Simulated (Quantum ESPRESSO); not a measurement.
Runs of Quantum ESPRESSO 7.5 on InTe. Symmetry: Fm-3m, No. 225, cubic system. The conventional cell has a = 6.160 Å, b = 6.160 Å, c = 6.160 Å, α = 90.00°, β = 90.00°, γ = 90.00°. Around Te (site symmetry m-3m) lie 6 In at 3.08 Å. In (site symmetry m-3m) has 6 Te at 3.08 Å as nearest neighbours. 

```csv
task,level,potentials or basis,form of the LDA correlation,gap on the mesh (eV),pressure (GPa),V0 of scaled cells (Å³/atom),B0 (GPa)
equation of state,PBEsol,PseudoDojo 0.4.1 SR PBEsol standard,-,-,-,29.35,(b)
band structure,PBEsol,PseudoDojo 0.4.1 SR PBEsol standard,-,none,(a),-,-
equation of state,LDA,PseudoDojo 0.4.1 SR LDA standard,PW92,-,-,28.44,52
band structure,PBE,PseudoDojo 0.4.1 SR PBE standard,-,none,3.0,-,-
```

Alike in all rows: no spin polarisation; cell as given; k mesh 8 × 8 × 8; cutoff (eV) 1088; smearing fermi-dirac 0.05 eV.

Task: Fill in the values left out.

Result: (a) 0.2; (b) 48.

Caveats: spin-orbit coupling is left out, which moves the levels of the heavy elements (some runs).

A k mesh can miss the band edges, and the runs leave out spin-orbit coupling on In, Te.

A gap of «none» marks a metal or a gap under the smearing width.

Wall-clock times with 2 atoms in the input: PBE band structure, 1.9 min; PBEsol band structure, 1.9 min; PBEsol equation of state, 5.2 min; LDA equation of state, 5.2 min. They ran on one thread of Arm Neoverse V1. The times give a sense of scale, and aren't a controlled comparison. The hosts were shared with other jobs, which can slow a run.
